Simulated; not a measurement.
# AgCSN: checks on the settings of a gradient run, part 2 of 2

More tests of how the quadrupolar parameters of AgCSN respond to changes of cell, atoms or settings. The cell is a COD entry. Its positions were relaxed in an earlier run. Planned: a check of accuracy; a check of method with width.

DFT, PBE, plane-wave PAW, default files, scalar-relativistic, as far as a step names no other. Earlier steps stand in the parts before.

## (3) Settings changed: scf.occupations.method = cold, scf.occupations.width = 0.15

Contents of input.yaml:

```yaml
crystal:
  lattice:
    - [4.396, -3.999, 0.0]
    - [4.396, 3.999, 0.0]
    - [-0.53676, 0.0, 8.18943]
  atoms:
    - { symbol: Ag, position: [0.7453923941, 0.4498077221, 0.0997290165] }
    - { symbol: Ag, position: [0.5501922779, 0.2546076059, 0.4002709835] }
    - { symbol: Ag, position: [0.2546076059, 0.5501922779, 0.9002709835] }
    - { symbol: Ag, position: [0.4498077221, 0.7453923941, 0.5997290165] }
    - { symbol: C, position: [0.7492788782, 0.9655331562, 0.8878060785] }
    - { symbol: C, position: [0.0344668438, 0.2507211218, 0.6121939215] }
    - { symbol: C, position: [0.2507211218, 0.0344668438, 0.1121939215] }
    - { symbol: C, position: [0.9655331562, 0.7492788782, 0.3878060785] }
    - { symbol: S, position: [0.7659106016, 0.7092724474, 0.7995500053] }
    - { symbol: S, position: [0.2907275526, 0.2340893984, 0.7004499947] }
    - { symbol: S, position: [0.2340893984, 0.2907275526, 0.2004499947] }
    - { symbol: S, position: [0.7092724474, 0.7659106016, 0.2995500053] }
    - { symbol: "N", position: [0.7420501486, 0.1464647448, 0.9520615455] }
    - { symbol: "N", position: [0.8535352552, 0.2579498514, 0.5479384545] }
    - { symbol: "N", position: [0.2579498514, 0.8535352552, 0.0479384545] }
    - { symbol: "N", position: [0.1464647448, 0.7420501486, 0.4520615455] }
kpoints:
  mp_grid: { grid: [5, 5, 4] }
scf:
  occupations: { method: cold, width: 0.15 }
hamiltonian:
  xc: pbe
  pseudopotentials: { kind: paw }
output:
  forces: true
  stress: true
  populations: true
  efg:
    quadrupole_moments_barn: { S: -0.0694, "N": 0.02044 }
    contact_densities: true
```

Launch:

```console
$ dft run input.yaml --threads 1 --pin off --max-ram 3072MiB --backend cpu --events-out ev --progress --plain --runs-dir out
```

The log of the run:

```text
Warning: RAYON_NUM_THREADS=1 ignored (pool sized by the plan → 1); use --threads N
Ag: output.efg is read without spin–orbit coupling, which moves field gradients at and beside such atoms by some per cent and up to a factor of two; PAW files take it under magnetization.noncollinear and magnetization.spin_orbit
Engine: dft, x86_64-unknown-linux-gnu
Pseudopotentials: kind: paw
Pseudopotential: Ag, paw, valence charge 19, recommended cutoff 420 eV (normal), Ag.paw
Pseudopotential: C, paw, valence charge 4, recommended cutoff 420 eV (normal), C.paw
Pseudopotential: S, paw, valence charge 6, recommended cutoff 420 eV (normal), S.paw
Pseudopotential: N, paw, valence charge 5, recommended cutoff 420 eV (normal), N.paw
Functional definition: PBE
  parameter kappa = 0.804
  parameter beta = 0.06672455060314922
  exchange = pbe_x(kappa = kappa, mu = beta*pi^2/3)
  correlation = pbe_c(beta = beta)
Crystal: 16 atoms, lattice volume = 287.934 Å³
Basis set: ecut = 420 eV, 5629 PW (Γ), exchange–correlation on 80×80×120 points (8 copies of the dense FFT grid, shifted against one another)
Bands: 84, of which v1, the nominal top of the filled ones, is band 68 counted from 1 (67 counted from 0)
Symmetry: 4 space group operations
Space group: C2/c (ITA 15), of the structure as read, at distance tolerance 6.6e-5 Å
k-points: 33 of 100
Non-local potential: Ag, projectors of the file, l = 0: 3, l = 1: 2, l = 2: 2, l = 3: 1
Non-local potential: C, projectors of the file, l = 0: 2, l = 1: 2, l = 2: 1
Non-local potential: S, projectors of the file, l = 0: 2, l = 1: 2, l = 2: 2
Non-local potential: N, projectors of the file, l = 0: 2, l = 1: 2, l = 2: 1
PAW form: soft (Blöchl's): semilocal exchange-correlation on the pseudo side does not see the compensation charge
PAW one-centre angular grid: Ag, 590 points (default); XC on 64 Gauss nodes
PAW one-centre angular grid: C, 110 points (default); XC on 64 Gauss nodes
PAW one-centre angular grid: S, 110 points (default); XC on 64 Gauss nodes
PAW one-centre angular grid: N, 110 points (default); XC on 64 Gauss nodes
Initial density: superposition of atomic densities (neutral atoms: chi_scale 0, normalization atom), corrected by the library's trained network
Initial wavefunctions: pseudopotential atomic-orbital guess
Functional: x = pbe(κ = 0.804, μ = 0.2195149727645171), c = pbe(β = 0.06672455060314922)
SCF iter   1: F=—  HF=-36506.043002 eV  |F-HF|=—  |Δ(HF+E_count)|=         —  Δρ=1.87e-3  dr2=8.07e-3  ethr=1.77e-3  ⟨swp⟩=5.9  Hψ=11081  notcnv=0
preconditioner: auto → Resta (q_TF=auto, 2.408 Å⁻¹)  ε∞=5.9  [insulator: Δε(μ)=2.310 eV  Ē_g=10.094 eV  σ=0.150 eV  W_gap=1.00  n_scr=66 (ndim 8)  ℏωp=22.3 eV  f_vac=0.068  D(μ)=-0.00/eV (n_scr^D=0)  ε∞_Penn≈5.9]
SCF iter   2: F=—  HF=-36506.048705 eV  |F-HF|=—  |Δ(HF+E_count)|=   5.70e-3  S|Δr|=    0.00e0  Δρ=8.97e-4  dr2=1.31e-3  ethr=5.93e-6  ⟨swp⟩=2.0  Hψ=4917  notcnv=0
SCF iter   3: F=—  HF=-36506.051957 eV  |F-HF|=—  |Δ(HF+E_count)|=   3.25e-3  S|Δr|=    0.00e0  Δρ=4.53e-4  dr2=4.17e-4  ethr=9.60e-7  ⟨swp⟩=2.0  Hψ=3740  notcnv=0
SCF iter   4: F=—  HF=-36506.053074 eV  |F-HF|=—  |Δ(HF+E_count)|=   1.12e-3  S|Δr|=    0.00e0  Δρ=1.85e-4  dr2=1.13e-4  ethr=3.07e-7  ⟨swp⟩=2.0  Hψ=4171  notcnv=0
SCF iter   5: F=—  HF=-36506.053063 eV  |F-HF|=—  |Δ(HF+E_count)|=   1.06e-5  S|Δr|=    0.00e0  Δρ=5.56e-5  dr2=1.30e-5  ethr=8.34e-8  ⟨swp⟩=2.0  Hψ=4152  notcnv=0
SCF iter   6: F=—  HF=-36506.052814 eV  |F-HF|=—  |Δ(HF+E_count)|=   2.49e-4  S|Δr|=    0.00e0  Δρ=1.80e-5  dr2=1.73e-6  ethr=9.53e-9  ⟨swp⟩=2.0  Hψ=3908  notcnv=0
SCF iter   7: F=—  HF=-36506.052815 eV  |F-HF|=—  |Δ(HF+E_count)|=   5.40e-7  S|Δr|=    0.00e0  Δρ=9.07e-6  dr2=2.70e-7  ethr=1.28e-9  ⟨swp⟩=2.0  Hψ=3906  notcnv=0
SCF iter   8: F=-36506.052815 eV  HF=-36506.052815 eV  |F-HF|=1.18e-8  |Δ(HF+E_count)|=   1.02e-7  S|Δr|=    0.00e0  Δρ=2.82e-6  dr2=3.21e-8  ethr=7.35e-11  ⟨swp⟩=8.9  Hψ=11798  notcnv=0
SCF 1 converged in 8 iterations: F = -36506.052815 eV  dr2 = 3.21e-8
SCF converged after 8 iterations
Stability not checked: this state was not tested for a lower state beside it, because cold or Methfessel-Paxton smearing, or corrected tetrahedra, fill the levels in a way that the test cannot read (fill_not_monotonic; see scf.lower_state_search)
Free energy (F): -36506.052815 eV
Harris-Foulkes:  -36506.052815 eV  (|F-HF|=1.18e-8)
Internal energy: -36506.052815 eV  (E = F + TS)
E sigma→0 (E₀):  -36506.052815 eV
Fermi energy:    6.911605 eV
Step filling:    the computed levels leave a gap of 2.3080 eV = 15.4 smearing widths at the electron count; against every level under it full and every level over it empty, smearing changes F+E_penalty+E_count by -1.46e-29 meV and its σ→0 estimate by -1.64e-26 meV
--- Per-component energies (eV) ---
  E_band       = -1847.048015
  E_kinetic    = 3400.149711
  E_local      = -16778.232428  (includes V_loc(G=0)·N_el)
  E_nonlocal   = 743.101394
  E_hartree    = 7187.550446
  E_xc         = -1542.108039
  E_vxc        = -1807.100291  (∫ρ·V_xc dr)
  E_paw        = -18923.080662  (= ΣΔE_a)
  E_vpaw       = -1780.062905  (= ΣTr[D̂ρ^β])
  E_aug_tail   = 0.001697  (compensation charges beyond the density's cutoff)
  E_ewald      = -10593.434934
  E_smearing   = 0.000000  (= −TS)
  E_closure    = -0.000000  (closes the sum)
  Σ components = -36506.052815   (vs F -36506.052815, Δ=0.00e0)
--- Forces (eV/Å), atoms counted from 1 ---
  atom   1  Ag     0.00040692    -0.00170352     0.00202497
  atom   2  Ag    -0.00040692    -0.00170352    -0.00202497
  atom   3  Ag    -0.00040692     0.00170352    -0.00202497
  atom   4  Ag     0.00040692     0.00170352     0.00202497
  atom   5  C      0.00173745     0.00379245    -0.00139355
  atom   6  C     -0.00173745     0.00379245     0.00139355
  atom   7  C     -0.00173745    -0.00379245     0.00139355
  atom   8  C      0.00173745    -0.00379245    -0.00139355
  atom   9  S     -0.00441709    -0.00544850    -0.00181444
  atom  10  S      0.00441709    -0.00544850     0.00181444
  atom  11  S      0.00441709     0.00544850     0.00181444
  atom  12  S     -0.00441709     0.00544850    -0.00181444
  atom  13  N      0.00316045     0.00549928     0.00079190
  atom  14  N     -0.00316045     0.00549928    -0.00079190
  atom  15  N     -0.00316045    -0.00549928    -0.00079190
  atom  16  N      0.00316045    -0.00549928     0.00079190
  max |Σ_I F_I| component: 3.47e-18 eV/Å
--- Stress (GPa, compression-positive) ---
        1.308754       0.000000      -0.193778
        0.000000       1.599057       0.000000
       -0.193778       0.000000       1.103876
  P = ⅓ Tr σ = 1.3372 GPa (13.372 kbar)
--- PAW observables at the nuclei: V_zz in 10²¹ V/m², potentials from the cell's mean, atoms counted from 1 ---
  atom   1  Ag V_zz =   -14.707958   η = 0.3552   by run symmetry: allowed
            electrostatic potential = -7471.911461 V   contact ρ = 948382.146406 e/Å³
  atom   2  Ag V_zz =   -14.707958   η = 0.3552   by run symmetry: allowed
            electrostatic potential = -7471.911461 V   contact ρ = 948382.146406 e/Å³
  atom   3  Ag V_zz =   -14.707958   η = 0.3552   by run symmetry: allowed
            electrostatic potential = -7471.911461 V   contact ρ = 948382.146406 e/Å³
  atom   4  Ag V_zz =   -14.707958   η = 0.3552   by run symmetry: allowed
            electrostatic potential = -7471.911461 V   contact ρ = 948382.146406 e/Å³
  atom   5  C  V_zz =    -2.511769   η = 0.0711   by run symmetry: allowed
            electrostatic potential = -411.926478 V   contact ρ = 869.192273 e/Å³
  atom   6  C  V_zz =    -2.511769   η = 0.0711   by run symmetry: allowed
            electrostatic potential = -411.926478 V   contact ρ = 869.192273 e/Å³
  atom   7  C  V_zz =    -2.511769   η = 0.0711   by run symmetry: allowed
            electrostatic potential = -411.926478 V   contact ρ = 869.192273 e/Å³
  atom   8  C  V_zz =    -2.511769   η = 0.0711   by run symmetry: allowed
            electrostatic potential = -411.926478 V   contact ρ = 869.192273 e/Å³
  atom   9  S  V_zz =   +19.861547   η = 0.5278   by run symmetry: allowed   C_q = -33.3294 MHz
            electrostatic potential = -1630.820394 V   contact ρ = 19768.699192 e/Å³
  atom  10  S  V_zz =   +19.861547   η = 0.5278   by run symmetry: allowed   C_q = -33.3294 MHz
            electrostatic potential = -1630.820394 V   contact ρ = 19768.699192 e/Å³
  atom  11  S  V_zz =   +19.861547   η = 0.5278   by run symmetry: allowed   C_q = -33.3294 MHz
            electrostatic potential = -1630.820394 V   contact ρ = 19768.699192 e/Å³
  atom  12  S  V_zz =   +19.861547   η = 0.5278   by run symmetry: allowed   C_q = -33.3294 MHz
            electrostatic potential = -1630.820394 V   contact ρ = 19768.699192 e/Å³
  atom  13  N  V_zz =    -2.994468   η = 0.4561   by run symmetry: allowed   C_q = -1.4800 MHz
            electrostatic potential = -511.998016 V   contact ρ = 1416.070185 e/Å³
  atom  14  N  V_zz =    -2.994468   η = 0.4561   by run symmetry: allowed   C_q = -1.4800 MHz
            electrostatic potential = -511.998016 V   contact ρ = 1416.070185 e/Å³
  atom  15  N  V_zz =    -2.994468   η = 0.4561   by run symmetry: allowed   C_q = -1.4800 MHz
            electrostatic potential = -511.998016 V   contact ρ = 1416.070185 e/Å³
  atom  16  N  V_zz =    -2.994468   η = 0.4561   by run symmetry: allowed   C_q = -1.4800 MHz
            electrostatic potential = -511.998016 V   contact ρ = 1416.070185 e/Å³
--- Band table (eV; the first three rows and the last of 33) ---
  k-point 0: bands = ["-85.0257", "-85.0253", "-85.0247", "-85.0243", "-48.5935", "-48.5929", "-48.5928", "-48.5922", "-48.5231", "-48.5209", "-48.5161", "-48.5129", "-48.4957", "-48.4934", "-48.4804", "-48.4791", "-12.4867", "-12.3675", "-12.2875", "-12.2247", "-8.8033", "-8.7524", "-8.7465", "-8.6794", "-2.2744", "-2.1290", "-1.7622", "-1.6657", "-0.9519", "-0.7926", "-0.2461", "-0.1060", "0.2154", "0.3663", "0.4559", "0.7388", "0.8092", "0.8895", "1.3201", "1.5988", "1.8996", "1.9138", "1.9290", "1.9932", "2.0189", "2.1427", "2.3420", "2.4553", "2.5382", "2.6226", "2.6929", "2.7246", "2.7923", "2.8572", "2.9233", "2.9722", "2.9927", "3.0962", "3.2036", "3.3797", "3.5865", "4.0376", "4.3084", "4.3941", "4.6672", "4.7120", "4.7285", "5.1682", "7.9569", "8.3493", "8.3767", "9.3824", "9.4583", "9.5576", "9.6546", "9.9347", "9.9651", "10.3695", "10.4420", "10.7819", "11.0381", "11.3170", "11.3715", "11.5687"]
  k-point 1: bands = ["-85.0257", "-85.0254", "-85.0247", "-85.0244", "-48.5935", "-48.5931", "-48.5926", "-48.5923", "-48.5229", "-48.5213", "-48.5155", "-48.5133", "-48.4953", "-48.4938", "-48.4802", "-48.4792", "-12.4734", "-12.3936", "-12.2697", "-12.2298", "-8.7990", "-8.7701", "-8.7265", "-8.6862", "-2.2290", "-2.0755", "-1.9035", "-1.7424", "-0.8059", "-0.6599", "-0.3251", "-0.2023", "0.2164", "0.3988", "0.5579", "0.6589", "0.8380", "0.9429", "1.2490", "1.4177", "1.7868", "1.9311", "1.9488", "2.0554", "2.1112", "2.1909", "2.3554", "2.4308", "2.5974", "2.6351", "2.6994", "2.7334", "2.7545", "2.8735", "2.8951", "2.9449", "2.9593", "3.0550", "3.3278", "3.4042", "3.5450", "4.1497", "4.2369", "4.3983", "4.6265", "4.6741", "4.7737", "5.0039", "8.0522", "8.2801", "8.4233", "9.1912", "9.6787", "9.6813", "9.8433", "10.0130", "10.1121", "10.3561", "10.3742", "10.7442", "10.8704", "11.3042", "11.4457", "11.7636"]
  k-point 2: bands = ["-85.0256", "-85.0256", "-85.0245", "-85.0245", "-48.5933", "-48.5933", "-48.5924", "-48.5924", "-48.5222", "-48.5222", "-48.5143", "-48.5143", "-48.4946", "-48.4946", "-48.4797", "-48.4797", "-12.4381", "-12.4381", "-12.2452", "-12.2452", "-8.7871", "-8.7871", "-8.7038", "-8.7038", "-2.0976", "-2.0976", "-1.9280", "-1.9280", "-0.5039", "-0.5039", "-0.4491", "-0.4491", "0.3096", "0.3096", "0.6496", "0.6496", "0.9593", "0.9593", "1.1701", "1.1701", "1.8374", "1.8374", "1.9878", "1.9878", "2.2765", "2.2765", "2.3578", "2.3578", "2.6137", "2.6137", "2.7572", "2.7572", "2.8258", "2.8258", "2.9035", "2.9035", "2.9679", "2.9679", "3.3198", "3.3198", "3.9125", "3.9125", "4.3644", "4.3644", "4.5784", "4.5784", "4.8482", "4.8482", "8.1534", "8.1534", "8.7372", "8.7372", "9.9545", "9.9545", "10.0565", "10.0565", "10.1963", "10.1963", "10.5580", "10.5580", "11.0410", "11.0410", "11.6198", "11.6198"]
  k-point 32: bands = ["-85.0255", "-85.0255", "-85.0245", "-85.0245", "-48.5933", "-48.5933", "-48.5924", "-48.5924", "-48.5211", "-48.5211", "-48.5156", "-48.5156", "-48.4944", "-48.4944", "-48.4796", "-48.4796", "-12.3738", "-12.3738", "-12.2985", "-12.2985", "-8.7837", "-8.7837", "-8.7499", "-8.7499", "-1.8858", "-1.8858", "-1.7950", "-1.7950", "-0.7169", "-0.7169", "-0.5448", "-0.5448", "0.3882", "0.3882", "0.5281", "0.5281", "0.8695", "0.8695", "1.2870", "1.2870", "1.9137", "1.9137", "2.0385", "2.0385", "2.2098", "2.2098", "2.3017", "2.3017", "2.5423", "2.5423", "2.6573", "2.6573", "2.7793", "2.7793", "2.8536", "2.8536", "3.0340", "3.0340", "3.2024", "3.2024", "3.5008", "3.5008", "4.5188", "4.5188", "4.6749", "4.6749", "5.3605", "5.3605", "8.7182", "8.7182", "9.0856", "9.0856", "9.5727", "9.5727", "9.7944", "9.7944", "10.3852", "10.3852", "10.5417", "10.5417", "11.2198", "11.2198", "11.6618", "11.6618"]
--- Löwdin populations: 16 sites ---
  site symbol       q [e]
     0     Ag     18.4331
     1     Ag     18.4331
     2     Ag     18.4331
     3     Ag     18.4331
     4      C      3.9403
     5      C      3.9403
     6      C      3.9403
     7      C      3.9403
     8      S      6.0790
     9      S      6.0790
    10      S      6.0790
    11      S      6.0790
    12      N      5.3219
    13      N      5.3219
    14      N      5.3219
    15      N      5.3219
  spilling = 0.006637 (of n_electrons = 136.000000)
```

Run time: 63 s. Hardware: 1 thread of Intel Xeon at 2.50GHz (Skylake/Cascade Lake), shared host; peak memory 0.91 GiB.

State: gap on the mesh 2.31 eV, largest force 0.007 eV/Å, pressure 1.3 GPa.

Against step 1 (V_zz in 10²¹ V/m²):

| site | atoms | V_zz, PBE relaxed | V_zz, new settings | η, PBE relaxed | η, new settings |
| --- | --- | --- | --- | --- | --- |
| Ag | 1, 2, 3, … | -14.71 | -14.71 | 0.36 | 0.36 |
| C | 5, 6, 7, … | -2.51 | -2.51 | 0.07 | 0.07 |
| S | 9, 10, 11, … | 19.86 | 19.86 | 0.53 | 0.53 |
| N | 13, 14, 15, … | -2.99 | -2.99 | 0.46 | 0.46 |

The sizes of the gradients above 0.15 moved by less than 0.1 % at any site. The free energy stayed within 0.1 meV/atom.

## (4) Results

This closing draws on all 2 parts.

| quantity | value |
| --- | --- |
| state (step 1) | gap on the mesh 2.31 eV, largest force 0.007 eV/Å, pressure 1.3 GPa |
| V_zz by site, step 1 (10²¹ V/m²) | Ag -14.71, C -2.51, S 19.86, N -2.99 |
| largest C_Q in size, step 1 | 33.3 MHz, ³³S at S |
| step 2 (accuracy = medium) against step 1 | less than 0.1 % at any site |
| step 3 (scf.occupations.method = cold, scf.occupations.width = 0.15) against step 1 | less than 0.1 % at any site |

**Reading.** The largest gradient sits at S (1 C at 1.65 Å; also 3 Ag at 2.43–3.06 Å). The program warns that gradients near heavy atoms lack spin–orbit coupling.

These are semilocal Kohn-Sham gaps, which aren't the measured quantity. Such gaps usually fall short of the measured ones.
